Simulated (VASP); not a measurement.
Input of a VASP 6.6.1 run:

Contents of INCAR:

```
PREC = Accurate ; ENCUT = 520
EDIFF = 1E-7 ; ISMEAR = 0
SIGMA = 0.012 ; LREAL = False
LASPH = True ; NELM = 60
ALGO = Normal ; ISIF = 2
LWAVE = False ; LCHARG = True
GGA = PE ; LELF = True
LVHAR = True ; NBANDS = 26
```

Contents of KPOINTS:

```
Automatic mesh
0
Gamma
  7 7 4
```

File POSCAR:

```
InAs
1.0
    4.3113997005      0.0000000000      0.0000000000
   -2.1556998503      3.7337816665      0.0000000000
    0.0000000000      0.0000000000      7.0887855800
In As
2 2
Direct
    0.3333333333      0.6666666667      0.0005881400
    0.6666666667      0.3333333333      0.5005881400
    0.3333333333      0.6666666667      0.3749118600
    0.6666666667      0.3333333333      0.8749118600
```

Potentials or basis: VASP PAW PBE potentials, release 64 (In_d, As).

Run with:

```bash
$ cat potpaw_PBE.64/In_d/POTCAR potpaw_PBE.64/As/POTCAR > POTCAR
$ mpirun -np 1 vasp_std > vasp.out
```

Q: What does it give for the pressure?

A: 2.0 GPa.

Q: What does it give for the band gap on the k mesh?

A: None (metal or under the smearing width).

Forces on the atoms (eV/Å):
```
In   0.000  0.000  0.010
In   0.000  0.000  0.010
As   0.000  0.000 -0.010
As   0.000  0.000 -0.010
```

Caveat: this crystal is a semiconductor, whose small gap the functional closes, so the metal is an error of the method.

Time and hardware: the PBE single point behind this (4 atoms in its input) needed 43 s (wall time) on one MPI rank of AMD EPYC 9R45 (Zen 5). The host was shared with other jobs.
